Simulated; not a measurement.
## TaSe$_{2}$

```
Ta Se
1.0
     3.50985    0.00000    0.00000
    -1.75492    3.03962    0.00000
     0.00000    0.00000    6.59960
Ta Se
1 2
Direct
  0.00000 0.00000 0.00000
  0.66667 0.33333 0.75339
  0.33333 0.66667 0.24661
```

Atom numbers follow the list: Ta1, Se2, Se3.

The cell is the one relaxed in the Materials Project (mp-11324), not relaxed further here; entries there can be hypothetical.

Spin polarisation is left out, and whether a magnetic state lies lower isn't shown here.

No spin–orbit coupling, which matters for the heavy atoms here.

Methods: DFT, r2SCAN, all-electron LAPW, scalar-relativistic; DFT, r2SCAN, PAW with the program's default frozen-core files, scalar-relativistic.

For LAPW: a Γ-centred 11×11×5 k mesh, Fermi–Dirac smearing of 0.05 eV, basis error target 1 meV/atom, no spin polarisation. PAW takes a cutoff of 500 eV at this cell (files made with PBE, cores remade for this functional). The runs share mesh, smearing and spin set-up. Values come from LAPW unless marked.

* Pressure at this cell: -0.12 GPa
* Band gap: none: with an odd electron count and no spin polarisation the bands can't all be full, a metal in this set-up (spin order or a larger cell could open a gap)
* Largest force: 0.009 eV/Å on Se2
* Density of states at the Fermi level (0.2 eV bin): 1.99 states/eV per cell
* Löwdin charges (with 0.17 e of the cell spilling out of the atomic basis, so their sizes and signs hang on that basis): Ta1 0.57, Se2 -0.20 e
* Bader charges (from the PAW run): Ta1 +1.73, Se2 -0.87 e
* Volume per atom: 158.4 bohr³

Of two timed runs behind this (inputs of 3 atoms), the shorter needed 77 s of wall time and the longer 1.8 min, on one thread of Intel Xeon Platinum 8259CL (Skylake/Cascade Lake). Launch command: `dft run input.yaml --threads 1 --pin off --max-ram 4096MiB --backend cpu --events-out ev --progress --plain --runs-dir out`. The hosts were shared, and the program was a development build.
